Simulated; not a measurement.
**Density of states of KCuSe**

```cif
data_structure
_symmetry_space_group_name_H-M 'P6_3/mmc'
_symmetry_Int_Tables_number 194
_cell_length_a 4.1800
_cell_length_b 4.1800
_cell_length_c 9.5400
_cell_angle_alpha 90.000
_cell_angle_beta 90.000
_cell_angle_gamma 120.000
_cell_volume 144.36
loop_
_atom_site_label
_atom_site_type_symbol
_atom_site_symmetry_multiplicity
_atom_site_Wyckoff_symbol
_atom_site_fract_x
_atom_site_fract_y
_atom_site_fract_z
_atom_site_occupancy
K1 K 2 a 0.00000 0.00000 0.00000 1
Cu1 Cu 2 d 0.33333 0.66667 0.75000 1
Se1 Se 2 c 0.33333 0.66667 0.25000 1
```

The runs use the primitive cell with vectors (4.180, 0.000, 0.000), (-2.090, 3.620, 0.000), (0.000, 0.000, 9.540) Å, to which the k mesh refers.

The cell is COD entry 7221372, as deposited and not checked against the literature; nothing was relaxed.

Method: DFT, PBE, all-electron LAPW, scalar-relativistic.

Numerical set-up: a Γ-centred 8×8×3 k mesh, Fermi–Dirac smearing of 0.03 eV, basis error target 1 meV/atom, no spin polarisation.

States per eV and cell, averaged over 0.6 eV, from -5.9 to 3.5 eV, with energies (bin centres) from the valence-band top; empty bins are left out. The partial columns, the largest 4 alone, are projections on Löwdin-orthogonalised atomic shells (those that the program's projection atoms carry: the occupied ones and, for some elements, an empty d or f shell; other empty shells have no column), summed over atoms of an element. Weights on diffuse s and p shells depend on that basis and aren't pure angular character.

```tsv
E (eV)	total	Cu 3d	Se 4p	Cu 4s	K 4s
-5.7	0.07	0.00	0.04	0.02	0.00
-5.1	4.76	0.49	2.98	1.04	0.10
-4.5	1.75	0.59	0.94	0.14	0.03
-3.9	7.62	2.54	4.71	0.03	0.23
-3.3	5.75	2.44	3.06	0.00	0.15
-2.7	12.71	12.37	0.09	0.07	0.11
-2.1	9.75	8.11	0.93	0.40	0.08
-1.5	8.33	4.84	2.95	0.14	0.09
-0.9	1.84	0.95	0.72	0.06	0.01
-0.3	0.75	0.34	0.36	0.01	0.00
0.3	0.01	0.00	0.00	0.00	0.00
0.9	0.14	0.01	0.02	0.03	0.04
1.5	1.10	0.03	0.11	0.12	0.35
2.1	4.83	0.09	0.45	0.56	0.96
2.7	4.32	0.10	0.59	1.12	0.73
3.3	2.48	0.04	0.43	0.58	0.47
```

(1) Where is the centre of the filled Cu 3d states between -14 eV and the top of the filled states?

Answers

(1) -2.45 eV from the valence-band top.

Cost: the run behind this (6 atoms in its input) took 25 s of wall time on 2 threads (processor not recorded). The program was a development build.
